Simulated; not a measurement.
LiC: moving Li off its site

LiC, Immm, a = 3.573 Å, b = 4.805 Å, c = 5.305 Å. The structure is a COD entry; whether it is the stable form wasn't checked. The program: PBEsol, PAW, 420 eV, Γ-centred 8×8×8 mesh on 4 atoms, Gaussian smearing 0.05 eV; no spin polarisation.

```
CELL_PARAMETERS angstrom
-1.78655 2.40274 2.65248
1.78655 -2.40274 2.65248
1.78655 2.40274 -2.65248
ATOMIC_POSITIONS crystal
Li 0.73854 0.23854 0.50000
Li 0.26146 0.76146 0.50000
C 0.13078 0.00000 0.13078
C 0.86922 0.00000 0.86922
```

Atom 1 (Li) moves by x along the unit vector (0.000, -0.814, -0.581), with its periodic images; all else is held. y is the free energy of the cell over the start, F the force along the path summed over the moved atoms.

```tsv
x (Å)	y (meV)	F (eV/Å)
-0.4500	255.0	0.93
-0.3375	157.1	0.80
-0.2250	76.8	0.62
-0.1125	21.3	0.36
0.0000	0.0	0.00
0.1125	?	?
0.2250	121.0	-1.22
0.3375	311.7	-2.24
0.3938	455.9	-2.91
0.4500	641.3	-3.72
```

**Question.** Fit y = c2 x² + c3 x³ + c4 x⁴ to the energies of the other rows, give the force constant, and predict energy and force of the missing row.

**Answer.** Least squares on the rows shown. y = 1855.2 x² + 2094.9 x³ + 1756.1 x⁴. The force constant is 2 c2 = 3.71 eV/Å² (for all images moving together, not for a lone atom). The force −dy/dx at the missing row is -0.51 eV/Å (computed -0.50). At x = 0.1125 the fit asked for gives 26.7 meV. The run gave 26.7 meV, the same to the digits shown.

Cost: 10 runs of about 1.1 core-minutes in all, on Arm Neoverse V1 (shared hosts).